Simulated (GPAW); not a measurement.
# Ru (P6_3/mmc) in GPAW: notebook, part 2 of 2

GPAW 26.7.0. The steps go on from the part before.

### Step 4. Relaxation of cell and atoms, PBEsol, target pressure 30 GPa, at which the enthalpy is minimised

Contents of run.py:

```python
from ase import Atoms
from ase.filters import FrechetCellFilter
from ase.io import write
from ase.optimize import BFGS
from ase.units import GPa
from gpaw import GPAW, PW, setup_paths

setup_paths.insert(0, '.')

atoms = Atoms(['Ru', 'Ru'],
              cell=[[2.7058, 0.0, 0.0],
                    [-1.3529, 2.3432915376, 0.0],
                    [0.0, 0.0, 4.2819]],
              scaled_positions=[[0.6666666667, 0.3333333333, 0.75],
                                [0.3333333333, 0.6666666667, 0.25]],
              pbc=True)

calc = GPAW(mode=PW(600),
            xc='PBEsol',
            kpts={'size': (8, 8, 5), 'gamma': True},
            occupations={'name': 'fermi-dirac', 'width': 0.05},
            nbands=29,
            convergence={'density': 1e-05, 'forces': 0.0001},
            maxiter=150,
            txt='gpaw.txt')
atoms.calc = calc
opt = BFGS(FrechetCellFilter(atoms, scalar_pressure=30 * GPa), trajectory='relax.traj', logfile='-')
done = opt.run(fmax=0.02, steps=60)
calc.write('gs.gpw')
write('result.traj', atoms)
print('Converged:', done)
print('Cell:', atoms.cell.cellpar().round(4))
print('Volume:', round(atoms.get_volume(), 4))
print(atoms.get_scaled_positions().round(5))
```

Potentials or basis: PAW data sets generated in the run's folder for this functional, pw.

Started as:

```sh
$ gpaw-setup -f PBEsol Ru
$ OMP_NUM_THREADS=1 python run.py
```

gpaw.txt:

```text
__  _  _
 | _ |_)|_||  |
 |__||  | ||/\| - 26.7.0

Input parameters:
  mode=PW(ecut=600.0),
  convergence={'density': 1e-05, 'forces': 0.0001},
  kpts=MonkhorstPack(size=(8, 8, 5), gamma=True),
  maxiter=150,
  nbands=29,
  occupations=Occupations(name='fermi-dirac', width=0.05),
  xc=XC(name='PBEsol')

Diagonalizing LCAO Hamiltonian
Converting LCAO to pw mode

          Ru

        Ru

Atoms  # Å, Bohr magnetons
|   | symbol |         x |        y |        z |    initial magnetic moments |
|---|--------|-----------|----------|----------|-----------------------------|
| 0 |     Ru |  1.352900 | 0.781097 | 3.211425 | ( 0.0000,  0.0000,  0.0000) |
| 1 |     Ru | -0.000000 | 1.562194 | 1.070475 | ( 0.0000,  0.0000,  0.0000) |

Unit cell  # Å
| periodic |         x |        y |        z |  lengths |     angles |
|----------|-----------|----------|----------|----------|------------|
|      yes |  2.705800 | 0.000000 | 0.000000 | 2.705800 |  90.000000 |
|      yes | -1.352900 | 2.343292 | 0.000000 | 2.705800 |  90.000000 |
|      yes |  0.000000 | 0.000000 | 4.281900 | 4.281900 | 120.000000 |

Number of symmetries: 12
Symmetry operations  # r_c * U_cc + t_c -> r_c
|    | kind |            matrix            |
|----|------|------------------------------|
|  0 |  σ   |  1, 1, 0,  0,-1, 0,  0, 0, 1 |
|  1 |  S6  |  1, 1, 0, -1, 0, 0,  0, 0,-1 |
|  2 |  E   |  1, 0, 0,  0, 1, 0,  0, 0, 1 |
|  3 |  C2  |  1, 0, 0, -1,-1, 0,  0, 0,-1 |
|  4 |  C2  |  0, 1, 0,  1, 0, 0,  0, 0,-1 |
|  5 |  C3  |  0, 1, 0, -1,-1, 0,  0, 0, 1 |
|  6 |  S6  |  0,-1, 0,  1, 1, 0,  0, 0,-1 |
|  7 |  σ   |  0,-1, 0, -1, 0, 0,  0, 0, 1 |
[... 331 lines left out ...]
SCF iterations
|iter     | |      energy | eigst |  dens |force |
|---------|-|-------------|-------|-------|------|
|iter:   1| |  -21.127281 | -1.00 |       |      |
|iter:   2| |  -21.045163 | -3.62 | -1.40 |      |
|iter:   3| |  -20.765298 | -2.33 | -1.46 |      |
|iter:   4| |  -20.777032 | -4.14 | -2.44 |      |
|iter:   5| |  -20.782709 | -4.23 | -2.64 |      |
|iter:   6| |  -20.782750c| -6.78 | -3.67 |      |
|iter:   7| |  -20.782755c| -6.99 | -3.84 |      |
|iter:   8| |  -20.782755c| -8.41c| -5.16c|      |
|iter:   9| |  -20.782755c| -8.65c| -5.51c|-3.73 |
|iter:  10| |  -20.782755c| -9.82c| -6.53c|-3.82 |
|iter:  11| |  -20.782755c|-10.87c| -6.97c|-4.41c|

Converged in 11 steps
Energy contributions relative to reference atoms: (reference = -246364.077492)

Energy contributions:
  Kinetic:           4.583675
  Coulomb:          -9.567145
  Zero:             -0.473349
  External:          0.000000
  Xc:              -15.321412
  Entropy:          -0.009050
  Spinorbit:         0.000000
  ----------------------------
  Free energy:     -20.787280
  Extrapolated:    -20.782755

dipole moment: (0.000000, 0.000000, 0.000001)  # |e|*Ang

Fermi level: 14.619
Eigenvalues  # (at kpt = [0.000, 0.000, 0.000])
| band index |      eig [eV] | occ [0-2] |
|------------|---------------|-----------|
|          0 |       -58.576 |     2.000 |
|        ... |               |           |
|          9 |         7.889 |     2.000 |
|         10 |        11.746 |     2.000 |
|         11 |        11.746 |     2.000 |
|         12 |        11.949 |     2.000 |
|         13 |        12.509 |     2.000 |
|         14 |        12.509 |     2.000 |
[... 31 lines left out ...]
          Ru

        Ru

Atoms  # Å, Bohr magnetons
|   | symbol |         x |        y |        z |    initial magnetic moments |
|---|--------|-----------|----------|----------|-----------------------------|
| 0 |     Ru |  1.308920 | 0.755705 | 3.106492 | ( 0.0000,  0.0000,  0.0000) |
| 1 |     Ru | -0.000000 | 1.511411 | 1.035497 | ( 0.0000,  0.0000,  0.0000) |

Unit cell  # Å
| periodic |         x |        y |         z |  lengths |     angles |
|----------|-----------|----------|-----------|----------|------------|
|      yes |  2.617841 | 0.000000 |  0.000000 | 2.617841 |  90.000000 |
|      yes | -1.308920 | 2.267116 | -0.000000 | 2.617841 |  90.000000 |
|      yes |  0.000000 | 0.000000 |  4.141989 | 4.141989 | 120.000000 |

Number of symmetries: 12
Symmetry operations  # r_c * U_cc + t_c -> r_c
|    | kind |            matrix            |
|----|------|------------------------------|
|  0 |  σ   |  1, 1, 0,  0,-1, 0,  0, 0, 1 |
|  1 |  S6  |  1, 1, 0, -1, 0, 0,  0, 0,-1 |
|  2 |  E   |  1, 0, 0,  0, 1, 0,  0, 0, 1 |
|  3 |  C2  |  1, 0, 0, -1,-1, 0,  0, 0,-1 |
|  4 |  C2  |  0, 1, 0,  1, 0, 0,  0, 0,-1 |
|  5 |  C3  |  0, 1, 0, -1,-1, 0,  0, 0, 1 |
|  6 |  S6  |  0,-1, 0,  1, 1, 0,  0, 0,-1 |
|  7 |  σ   |  0,-1, 0, -1, 0, 0,  0, 0, 1 |
|  8 |  σ   | -1, 0, 0,  1, 1, 0,  0, 0, 1 |
|  9 |  i   | -1, 0, 0,  0,-1, 0,  0, 0,-1 |
| 10 |  C3  | -1,-1, 0,  1, 0, 0,  0, 0, 1 |
| 11 |  C2  | -1,-1, 0,  0, 1, 0,  0, 0,-1 |
[... 110 lines left out ...]
SCF iterations
|iter     | |      energy | eigst |  dens |force |
|---------|-|-------------|-------|-------|------|
|iter:   1| |  -20.731589 | -1.63 |       |      |
|iter:   2| |  -20.714846 | -4.31 | -1.75 |      |
|iter:   3| |  -20.658877 | -3.07 | -1.80 |      |
|iter:   4| |  -20.661413 | -4.83 | -2.77 |      |
|iter:   5| |  -20.662643c| -4.90 | -2.98 |      |
|iter:   6| |  -20.662651c| -7.39 | -3.90 |      |
|iter:   7| |  -20.662652c| -7.62c| -4.16 |      |
|iter:   8| |  -20.662652c| -8.91c| -5.41c|      |
|iter:   9| |  -20.662652c| -9.54c| -5.95c|-3.89 |
|iter:  10| |  -20.662652c|-10.46c| -6.86c|-4.12c|

Converged in 10 steps
Energy contributions relative to reference atoms: (reference = -246364.077492)

Energy contributions:
  Kinetic:          12.790964
  Coulomb:         -16.202612
  Zero:             -0.528427
  External:          0.000000
  Xc:              -16.718105
  Entropy:          -0.008945
  Spinorbit:         0.000000
  ----------------------------
  Free energy:     -20.667125
  Extrapolated:    -20.662652

dipole moment: (0.000000, 0.000000, 0.000001)  # |e|*Ang

Fermi level: 15.266
Eigenvalues  # (at kpt = [0.000, 0.000, 0.000])
| band index |      eig [eV] | occ [0-2] |
|------------|---------------|-----------|
|          0 |       -58.014 |     2.000 |
|        ... |               |           |
|          9 |         8.260 |     2.000 |
|         10 |        12.241 |     2.000 |
|         11 |        12.241 |     2.000 |
|         12 |        12.452 |     2.000 |
|         13 |        13.043 |     2.000 |
|         14 |        13.043 |     2.000 |
[... 31 lines left out ...]
          Ru

        Ru

Atoms  # Å, Bohr magnetons
|   | symbol |         x |        y |        z |    initial magnetic moments |
|---|--------|-----------|----------|----------|-----------------------------|
| 0 |     Ru |  1.310173 | 0.756429 | 3.111108 | ( 0.0000,  0.0000,  0.0000) |
| 1 |     Ru | -0.000000 | 1.512858 | 1.037036 | ( 0.0000,  0.0000,  0.0000) |

Unit cell  # Å
| periodic |         x |        y |         z |  lengths |     angles |
|----------|-----------|----------|-----------|----------|------------|
|      yes |  2.620346 | 0.000000 | -0.000000 | 2.620346 |  90.000000 |
|      yes | -1.310173 | 2.269286 |  0.000000 | 2.620346 |  90.000000 |
|      yes |  0.000000 | 0.000000 |  4.148144 | 4.148144 | 120.000000 |

Number of symmetries: 12
Symmetry operations  # r_c * U_cc + t_c -> r_c
|    | kind |            matrix            |
|----|------|------------------------------|
|  0 |  σ   |  1, 1, 0,  0,-1, 0,  0, 0, 1 |
|  1 |  S6  |  1, 1, 0, -1, 0, 0,  0, 0,-1 |
|  2 |  E   |  1, 0, 0,  0, 1, 0,  0, 0, 1 |
|  3 |  C2  |  1, 0, 0, -1,-1, 0,  0, 0,-1 |
|  4 |  C2  |  0, 1, 0,  1, 0, 0,  0, 0,-1 |
|  5 |  C3  |  0, 1, 0, -1,-1, 0,  0, 0, 1 |
|  6 |  S6  |  0,-1, 0,  1, 1, 0,  0, 0,-1 |
|  7 |  σ   |  0,-1, 0, -1, 0, 0,  0, 0, 1 |
|  8 |  σ   | -1, 0, 0,  1, 1, 0,  0, 0, 1 |
|  9 |  i   | -1, 0, 0,  0,-1, 0,  0, 0,-1 |
| 10 |  C3  | -1,-1, 0,  1, 0, 0,  0, 0, 1 |
| 11 |  C2  | -1,-1, 0,  0, 1, 0,  0, 0,-1 |
[... 317 lines left out ...]
convergence criteria:
- Maximum integral of absolute [dens]ity change: 1e-05 electrons / valence electron
- Maximum change in the atomic [forces] across last 2 cycles: 0.0001 eV/Ang OR
Maximum error relative to the maximum force is below inf
- Maximum [total energy] change in last 3 cyles: 0.0005 eV / valence electron
- Maximum integral of absolute [eigenst]ate change: 4e-08 eV^2 / valence electron
maximum number of iterations: 150

SCF iterations
|iter     | |      energy | eigst |  dens |force |
|---------|-|-------------|-------|-------|------|
|iter:   1| |  -20.678941 | -4.53 |       |      |
|iter:   2| |  -20.678941 | -7.93c| -3.83 |      |
|iter:   3| |  -20.678937c| -7.04 | -3.86 |      |
|iter:   4| |  -20.678937c| -7.63c| -4.54 |      |
|iter:   5| |  -20.678937c| -8.52c| -5.08c|      |
|iter:   6| |  -20.678937c| -9.49c| -5.94c|-5.22c|

Converged in 6 steps
Energy contributions relative to reference atoms: (reference = -246364.077492)

Energy contributions:
  Kinetic:          11.855843
  Coulomb:         -15.447091
  Zero:             -0.521828
  External:          0.000000
  Xc:              -16.561357
  Entropy:          -0.009007
  Spinorbit:         0.000000
  ----------------------------
  Free energy:     -20.683440
  Extrapolated:    -20.678937
[... 28 lines left out ...]
No gap
No difference between direct/indirect transitions

Stress tensor  # eV/Ang^3
|         x |         y |         z |
|-----------|-----------|-----------|
| -0.186056 | -0.000000 |  0.000000 |
| -0.000000 | -0.186056 |  0.000000 |
|  0.000000 |  0.000000 | -0.188771 |

Forces  # eV/Ang
|       x |        y |        z |
|---------|----------|----------|
| 0.00000 | -0.00000 |  0.00000 |  # Ru   0
| 0.00000 |  0.00000 | -0.00000 |  # Ru   1

# Writing to gs.gpw (mode='')
```

What came out:

```yaml
Free_energy: -20.6834 eV
Relaxed_volume: 12.33 Å³/atom
Relaxed_cell: a = 2.620 Å, b = 2.620 Å, c = 4.149 Å, α = 90.00°, β = 90.00°, γ = 120.00°
Space_group_after_relaxing_to_0.05_Å: P6_3/mmc (No. 194)
Energy_change_on_relaxing_the_enthalpy_is_what_falls: +76.8 meV/atom
Ionic_steps: 5
Pressure_after_relaxing: 30.0 GPa
Band_gap_on_the_k_mesh: none (metal or under the smearing width)
```

Step by step:
```
step  energy change (eV)  largest force (eV/Å)  pressure (GPa)  volume (Å³)
   1              0.0000                0.0000           -7.46        27.15
   2              0.0498                0.0000           17.37        25.36
   3              0.1699                0.0000           31.61        24.58
   4              0.1536                0.0000           29.96        24.67
   5              0.1536                0.0000           29.95        24.67
```

Final structure:
```
Ru
1.0
     2.61998    0.00000    0.00000
    -1.30999    2.26897    0.00000
     0.00000    0.00000    4.14925
Ru
2
Cartesian
  1.3100 0.7563 3.1119
  0.0000 1.5126 1.0373
```

Caveat: the real-space grid changes only in steps as the cell moves.

### Step 5. Summary

| cell | target pressure | gap on the mesh (eV) | pressure (GPa) |
| --- | --- | --- | --- |
| relaxed to 10 GPa | 10 GPa | none | 10.0 |
| relaxed to 20 GPa | 20 GPa | none | 20.0 |
| relaxed to 30 GPa | 30 GPa | none | 30.0 |

Alike in all rows: task relaxation of cell and atoms; level PBEsol; potentials or basis PAW data sets generated in the run's folder for this functional, pw; no spin polarisation; k mesh 8 × 8 × 5; cutoff (eV) 600; smearing fermi-dirac 0.05 eV.

Caveats: the real-space grid changes only in steps as the cell moves.

Absolute energies hang on the potentials; compare differences alone.
